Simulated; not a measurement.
**How far is PAW off for ThMg2?**

```
Mg Th
1.0
     0.00000    4.28500    4.28500
     4.28500    0.00000    4.28500
     4.28500    4.28500    0.00000
Mg Th
4 2
Direct
  0.12500 0.12500 0.12500
  0.62500 0.12500 0.12500
  0.12500 0.12500 0.62500
  0.12500 0.62500 0.12500
  0.50000 0.50000 0.50000
  0.75000 0.75000 0.75000
```

Atoms are numbered in the order listed.

The cell is COD entry 2310956, as deposited and not checked against the literature; nothing was relaxed.

Spin–orbit coupling is left out, though it moves levels of the heavy atoms by tenths of an eV or more.

Methods: DFT, PBE, PAW with the program's default frozen-core files, scalar-relativistic; DFT, PBE, all-electron LAPW, scalar-relativistic.

For PAW: a Γ-centred 6×6×6 k mesh, Fermi–Dirac smearing of 0.05 eV, cutoff 420 eV, no spin polarisation. LAPW targets a basis error of 1 meV/atom. The runs share mesh, smearing and spin set-up. Plane-wave (PAW) pressures include the program's estimate of the Pulay term.

Stress and pressure are positive in compression.

Levels count from the Fermi level.

PAW results:

```json
{"quantity": "pressure (GPa)", "PAW": "-0.21"}
{"quantity": "highest filled level at W (eV)", "PAW": "-1.161"}
{"quantity": "lowest empty level at W (eV)", "PAW": "0.123"}
{"quantity": "highest filled level at U (eV)", "PAW": "-0.339"}
{"quantity": "lowest empty level at U (eV)", "PAW": "0.201"}
{"quantity": "highest filled level at Γ (eV)", "PAW": "-0.709"}
{"quantity": "lowest empty level at Γ (eV)", "PAW": "0.503"}
```

Problem. What does LAPW (all electrons) give for the same quantities?

Solution. 
```json
{"quantity": "pressure (GPa)", "LAPW": "-0.21"}
{"quantity": "highest filled level at W (eV)", "LAPW": "-1.162"}
{"quantity": "lowest empty level at W (eV)", "LAPW": "0.123"}
{"quantity": "highest filled level at U (eV)", "LAPW": "-0.339"}
{"quantity": "lowest empty level at U (eV)", "LAPW": "0.202"}
{"quantity": "highest filled level at Γ (eV)", "LAPW": "-0.710"}
{"quantity": "lowest empty level at Γ (eV)", "LAPW": "0.509"}
```

Of two timed runs behind this (inputs of 6 atoms), the shorter took 18 s of wall time and the longer 20 s, on 2 threads (processor not recorded). The program was a development build.
